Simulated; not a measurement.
# TiNi: equation of state with r2SCAN

TiNi:

```
CELL_PARAMETERS angstrom
2.98807 0.00000 0.00000
0.00000 2.98807 0.00000
0.00000 0.00000 2.98807
ATOMIC_POSITIONS crystal
Ni 0.00000 0.00000 0.00000
Ti 0.50000 0.50000 0.50000
```

The cell comes from a database or a generator and needn't be the stable form of this composition.

```json
{"Program": "unnamed code", "Task": "equation of state", "Functional": "r2SCAN", "Potentials or basis": "all-electron LAPW, scalar-relativistic", "Basis error allowed": "0.001 eV/atom", "k mesh": "9 × 9 × 9", "Occupations": "fermi-dirac, width 0.05 eV", "Spin": "collinear spin, ferromagnetic start", "Starting moments": "[1.0, 1.0] μB"}
```

The equilibrium volume is 13.37 Å³/atom. The bulk modulus is 170 GPa and the pressure derivative of the bulk modulus is 4.2.

Energy against volume, from the lowest point:
```csv
volume (Å³/atom),energy (meV/atom)
12.539,30.63
12.806,13.64
13.073,3.64
13.340,0.00
13.606,2.13
13.873,9.39
14.140,21.25
```

All runs of the series together: 2.2 min on 2 threads of Intel(R) Xeon(R) 6975P-C (Granite Rapids), with other jobs on the host.
